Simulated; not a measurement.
## InGaP2 (R3m), generalised stacking fault

Computed with DFT r2SCAN, scalar-relativistic, plane waves, PAW. The runs took a 500 eV cutoff, a Γ-centred 8×8×2 mesh and Gaussian smearing (0.05 eV). No spin polarisation. Energies are free energies at this smearing, counted from the undisturbed cell; pressure is positive in compression.

Zero of the scan (as given, not relaxed at this level; it stands at -1.9 GPa, and it needn't be the usual structure):

```yaml
crystal:
  lattice:
    - [-2.02737, -3.51151, 0.00000]
    - [2.02737, -3.51151, 0.00000]
    - [0.00000, 0.00000, 19.90303]
  atoms:
    - { symbol: In, position: [0.00000, 0.00000, 0.26850] }
    - { symbol: In, position: [0.33333, 0.33333, 0.60183] }
    - { symbol: In, position: [0.66667, 0.66667, 0.93516] }
    - { symbol: Ga, position: [0.00000, 0.00000, 0.76847] }
    - { symbol: Ga, position: [0.33333, 0.33333, 0.10180] }
    - { symbol: Ga, position: [0.66667, 0.66667, 0.43514] }
    - { symbol: P, position: [0.00000, 0.00000, 0.88782] }
    - { symbol: P, position: [0.33333, 0.33333, 0.22116] }
    - { symbol: P, position: [0.66667, 0.66667, 0.55449] }
    - { symbol: P, position: [0.00000, 0.00000, 0.39821] }
    - { symbol: P, position: [0.33333, 0.33333, 0.73154] }
    - { symbol: P, position: [0.66667, 0.66667, 0.06487] }
```

The cut lies on the cell's a–b face, a (0 0 -1) plane (indices in the standard cell, whose axes needn't be the Cartesian ones shown) of area 14.24 Å², between layers 2.58 Å apart. Vector c is tilted by f times 1·a + 1·b (length 7.023 Å) with the atoms' Cartesian places fixed: one unrelaxed fault a cell.

| f | γ (mJ/m²) | shear traction, the slope of γ along the slip (GPa) | gap on the mesh (eV) |
| --- | --- | --- | --- |
| 0.0000 | 0 | 0.0 | 0.95 |
| 0.0833 | ? | ? | 0.90 |
| 0.1667 | 616 | 10.4 | 0.78 |
| 0.2500 | ? | 9.6 | ? |
| 0.3333 | 1557 | 0.0 | 0.39 |
| 0.4167 | 1364 | -4.7 | 0.49 |
| 0.5000 | 1144 | -2.2 | 0.52 |
| 0.5833 | ? | ? | 0.39 |
| 0.6667 | 1180 | 0.0 | 0.36 |
| 0.7500 | 1003 | -6.3 | 0.39 |
| 0.8333 | 533 | -8.4 | 0.82 |
| 0.9167 | 135 | -4.7 | 0.91 |

Q: Give the withheld values.

A: γ (mJ/m²) at f = 0.0833: 147; shear traction, the slope of γ along the slip (GPa) at f = 0.0833: 5.2; γ (mJ/m²) at f = 0.2500: 1246; gap on the mesh (eV) at f = 0.2500: 0.56; γ (mJ/m²) at f = 0.5833: 1117; shear traction, the slope of γ along the slip (GPa) at f = 0.5833: 1.0.

Cost: 12 runs of about 24 core-minutes in all, on Oxide Virtual Turin-like Processor (Zen 5) (shared hosts).